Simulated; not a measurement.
Runs of the program on SnAu (Yuanjiangite). The structure is hexagonal, space group P6_3/mmc (No. 194). The conventional cell has a = 4.314 Å, b = 4.314 Å, c = 5.512 Å, α = 90.00°, β = 90.00°, γ = 120.00°. Au (site symmetry -3m) has 2 Au at 2.76 Å and 6 Sn at 2.85 Å as nearest neighbours. Around Sn (site symmetry -6m2) lie 6 Au at 2.85 Å.

```csv
task,level,cell,k mesh,cutoff (eV),mesh quality,gap on the mesh (eV),pressure (GPa),relaxed volume (Å³/atom)
relaxation of cell and atoms,RPBE+D4,relaxed,7 × 7 × 5,420,not flagged,none,0.0,(a)
relaxation of cell and atoms,PBEsol+D4,relaxed,7 × 7 × 5,420,not flagged,-,0.0,22.07
single point,r2SCANh,as given,4 × 4 × 3,500,coarse,none,3.0,-
relaxation of cell and atoms,PBEsol+D3(BJ),relaxed,7 × 7 × 5,420,not flagged,none,0.0,(b)
relaxation of cell and atoms,revPBE+D3(BJ),relaxed,7 × 7 × 5,420,not flagged,-,0.0,22.48
```

Alike in all rows: potentials or basis built-in PAW; no spin polarisation; smearing fermi-dirac 0.05 eV.

Task: Estimate the missing entries.

Result: (a) 22.76; (b) 21.72.

Caveats: some runs use coarse meshes; the PAW data sets come from PBE, with cores solved anew for the run's functional, which leaves a small shift of forces and pressure; the plane-wave basis is chosen anew once the cell has moved, so the energies of steps on either side of that aren't comparable (some runs); pairwise dispersion overbinds metals, which lowers pressure and volume (some runs); the thresholds are loose for stress (some runs).

A k mesh can miss the band edges, and the runs leave out spin-orbit coupling on Au, Sn.

A gap of «none» marks a metal or a gap under the smearing width.

Runs at the PBE level aren't shown here.

Wall times with 4 atoms in the input: RPBE+D4 cell relaxation, 8.8 s; PBEsol+D4 cell relaxation, 8.8 s; revPBE+D3(BJ) cell relaxation, 9.1 s; PBEsol+D3(BJ) cell relaxation, 11 s; r2SCANh single point, 27 s. They ran on 2 threads of various AMD EPYC and Intel Xeon processors. Launch command: `dft run input.yaml --threads 2 --pin off --max-ram 5632MiB --backend cpu --events-out ev --progress --plain --runs-dir out`. This isn't a like-for-like benchmark. The hosts were shared with other jobs. The program was a development build.
